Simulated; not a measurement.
## Zn₁₆S₁₆F: course of a relaxation

All numbers below come from DFT PBE, scalar-relativistic, plane waves, PAW. Settings: 420 eV cutoff, 2×2×2 k-mesh, shifted by half a step, Gaussian smearing of 0.01 eV, collinear spin.

What was changed: F interstitial, charge +0, atoms relaxed at the host's cell.

In a supercell of 33 atoms the defect feels its periodic images.

Command:

```bash
dft run input.yaml --threads 4 --pin off --max-ram 10240MiB --backend cpu --events-out ev --progress --plain --runs-dir out
```

Input:

```yaml
crystal:
  lattice:
    - [5.4423087469, 5.4423087469, 5.4423087469]
    - [-5.4423087469, -5.4423087469, 5.4423087469]
    - [5.4423087469, -5.4423087469, -5.4423087469]
  atoms:
    - { symbol: Zn, position: [0.25, 0.25, 0.5] }
    - { symbol: Zn, position: [0.5, 0.0, 0.5] }
    - { symbol: Zn, position: [0.25, 0.5, 0.25] }
    - { symbol: Zn, position: [0.4959312142, 0.2588419478, 0.2600412752], spin: 0.091 }
    - { symbol: Zn, position: [0.7398248583, -0.0031537556, 0.2415146123], spin: 0.091 }
    - { symbol: Zn, position: [0.75, 0.75, 0.5] }
    - { symbol: Zn, position: [0.0, 0.5, 0.5] }
    - { symbol: Zn, position: [0.2558156556, 0.0057308807, 0.7607201702], spin: 0.091 }
    - { symbol: Zn, position: [0.2559327786, 0.7541835245, 0.014015756], spin: 0.091 }
    - { symbol: Zn, position: [0.5, 0.5, 0.0] }
    - { symbol: Zn, position: [0.7393880849, 0.2435190163, -0.0060347565], spin: 0.091 }
    - { symbol: Zn, position: [0.0, 0.0, 0.0] }
    - { symbol: Zn, position: [0.0, 0.75, 0.25] }
    - { symbol: Zn, position: [0.5117897695, 0.7569639921, 0.7488028872], spin: 0.091 }
    - { symbol: Zn, position: [0.75, 0.5, 0.75] }
    - { symbol: Zn, position: [0.0, 0.25, 0.75] }
    - { symbol: S, position: [0.25, 0.25, 0.75] }
    - { symbol: S, position: [0.504009303, 0.0030689575, 0.7593953813], spin: 0.091 }
    - { symbol: S, position: [0.25, 0.5, 0.5] }
    - { symbol: S, position: [0.5, 0.25, 0.5] }
    - { symbol: S, position: [0.75, 0.0, 0.5] }
    - { symbol: S, position: [0.75, 0.75, 0.75] }
    - { symbol: S, position: [0.0, 0.5, 0.75] }
    - { symbol: S, position: [0.2514703256, -0.0120965927, -0.0171390387], spin: 0.091 }
    - { symbol: S, position: [0.25, 0.75, 0.25] }
    - { symbol: S, position: [0.5, 0.5, 0.25] }
    - { symbol: S, position: [0.7492990811, 0.2521101546, 0.2583564683], spin: 0.091 }
    - { symbol: S, position: [0.0, 0.0, 0.25] }
    - { symbol: S, position: [0.0, 0.75, 0.5] }
    - { symbol: S, position: [0.487096593, 0.7455865302, -0.0105481455], spin: 0.091 }
    - { symbol: S, position: [0.75, 0.5, 0.0] }
    - { symbol: S, position: [0.0, 0.25, 0.0] }
    - { symbol: F, position: [0.511066038, -0.0004732283, 0.007011533], spin: 0.091 }
  host:
    lattice:
      - [0.0, 2.7211543734, 2.7211543734]
      - [2.7211543734, 0.0, 2.7211543734]
      - [2.7211543734, 2.7211543734, 0.0]
    atoms:
      - { symbol: Zn, position: [0.0, 0.0, 0.0] }
      - { symbol: S, position: [0.25, 0.25, 0.25] }
basis:
  ecutwfc: 420
  xc_grid: 2
kpoints:
  mp_grid: { grid: [2, 2, 2], shift: [0.5, 0.5, 0.5] }
hamiltonian:
  xc: pbe
scf:
  occupations: { method: gaussian, width: 0.01 }
output:
  forces: true
  stress: false
  eigenvalues: true
  populations: true
  charged_corrections:
    defect_position: [0.5, 0.0, 0.0]
    epsilon: [[9.3732, 0.0, 0.0], [0.0, 9.3732, 0.0], [0.0, 0.0, 9.3732]]
magnetization:
  spin_polarized: true
relax:
  adjacent_minimum: "off"
  f_tol: 0.025
  max_steps: 45
```

F is the free energy.

Steps:

```csv
step,F − F(1) (eV),largest force component (eV/Å)
1,0.0000,2.728
2,-0.9808,1.050
3,-1.2580,0.345
4,-1.3371,0.435
5,-1.3792,0.240
6,-1.4364,0.355
7,-1.4978,0.740
8,-1.6758,0.582
9,-1.8407,0.258
10,-1.8941,0.187
11,-1.9405,0.122
12,-1.9818,0.122
13,-2.0076,0.114
14,-2.0190,0.069
15,-2.0200,0.048
16,-2.0216,0.007
17,-2.0216,0.007
```

Relaxed structure:

```cif
data_structure
_symmetry_space_group_name_H-M 'P 1'
_symmetry_Int_Tables_number 1
_cell_length_a 9.4264
_cell_length_b 9.4264
_cell_length_c 9.4264
_cell_angle_alpha 109.471
_cell_angle_beta 109.471
_cell_angle_gamma 109.471
_cell_volume 644.78
loop_
_atom_site_label
_atom_site_type_symbol
_atom_site_fract_x
_atom_site_fract_y
_atom_site_fract_z
_atom_site_occupancy
Zn1 Zn 0.25684 0.26182 0.50957 1
Zn2 Zn 0.49288 0.00197 0.49581 1
Zn3 Zn 0.23928 0.49689 0.24392 1
Zn4 Zn 0.49365 0.25289 0.25339 1
Zn5 Zn 0.79016 0.04775 0.27819 1
Zn6 Zn 0.74434 0.75058 0.49582 1
Zn7 Zn 0.00406 0.51434 0.50947 1
Zn8 Zn 0.24635 0.00207 0.75197 1
Zn9 Zn 0.23104 0.75259 0.00241 1
Zn10 Zn 0.49484 0.48880 0.00235 1
Zn11 Zn 0.74180 0.24577 0.00114 1
Zn12 Zn 0.98790 0.99944 0.00114 1
Zn13 Zn 0.99519 0.75129 0.25338 1
Zn14 Zn 0.49829 0.75598 0.74583 1
Zn15 Zn 0.74452 0.50404 0.75202 1
Zn16 Zn 0.98878 0.24633 0.74597 1
S1 S 0.24056 0.24797 0.74875 1
S2 S 0.49179 0.00386 0.74375 1
S3 S 0.24378 0.50144 0.49491 1
S4 S 0.49971 0.25478 0.50365 1
S5 S 0.74062 0.99828 0.48853 1
S6 S 0.74614 0.74938 0.74365 1
S7 S 0.99037 0.49815 0.74875 1
S8 S 0.24454 0.00352 0.00177 1
S9 S 0.24264 0.74979 0.25115 1
S10 S 0.49216 0.50032 0.25111 1
S11 S 0.75162 0.27532 0.26323 1
S12 S 0.01780 0.00939 0.26337 1
S13 S 0.99710 0.75725 0.50361 1
S14 S 0.42990 0.68768 0.94840 1
S15 S 0.74581 0.50232 0.00177 1
S16 S 0.99047 0.24816 0.99568 1
F1 F 0.68669 0.94408 0.02164 1
```

The run converged. It took 16 min on 4 threads of Arm Neoverse V1 (shared host), peak memory 2.6 GiB.